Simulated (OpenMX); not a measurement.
## CrBr2 under changes of volume

One of the cells (29.557 Å³/atom); the others are scaled copies at fixed shape and fractional positions:

```
Br Cr
1.0
     3.74467   -1.83106    0.00000
     3.74467    1.83106    0.00000
    -0.72685    0.00000    6.46595
Br Cr
2 1
Direct
  0.35423 0.35423 0.76677
  0.64577 0.64577 0.23323
  0.00000 0.00000 0.00000
```

The cell is a database's computed one.

```yaml
Program: OpenMX 3.8.5
Functional: PBE
Potentials_or_basis: OpenMX 2013 PBE set, Br7.0-s3p2d1, Cr6.0-s2p2d1, fixed grid of 40 × 40 × 80 points
k_mesh: 9 × 9 × 5
Occupations: fermi-dirac, width 0.05 eV
Spin: collinear spin, ferromagnetic start
Starting_moments: "[0.0, 0.0, 3.0] μB"
```

```csv
volume (Å³/atom),energy over the lowest point (meV/atom),gap on the mesh (eV),largest force (eV/Å)
27.783,?,?,?
28.374,2.96,0.53,0.360
28.966,0.00,0.53,0.197
29.557,0.30,0.52,0.079
30.148,3.50,0.51,0.137
30.739,9.28,0.51,0.258
31.330,17.34,0.50,0.375
```

**Question.** What does the run at 27.783 Å³/atom give?

**Answer.** Energy over the lowest point 9.57 meV/atom; gap on the mesh 0.54 eV; largest force 0.540 eV/Å.

Worked out: A Birch-Murnaghan fit of order 3 (a polynomial in V^(-2/3)) to the other rows has its minimum at 29.20 Å³/atom with B0 = V·E''(V) = 42 GPa and B' = 4.8 at fixed shape and positions, which overstates the stiffness. It gives 9.59 meV/atom at 27.783 Å³/atom, against the run's 9.57. A straight line through the other rows of the gap, of slope -0.317 eV per unit of ln V, extrapolates to 0.54 eV, against the run's 0.54.

Energies are extrapolated to zero smearing.

Caveats: the transition metal has a single d function, too few for pressures, volumes and moments; an odd mesh through Γ misses points on the zone boundary, where band edges often lie; this functional lacks dispersion, which binds the layers, so the pressure and a relaxed spacing across them are unreliable; the basis of atomic orbitals isn't converged, which shifts pressures, moduli and gaps. Spin-orbit coupling on Br is left out.

Run times: 7 timed runs behind this (PBE single point; inputs of 3 atoms) took 75 to 90 s of wall time each (median 83 s), on one thread of Arm Neoverse V2. Launch command: `openmx CrBr2.dat -nt 1 > CrBr2.std`. The hosts were shared, so the times are rough.
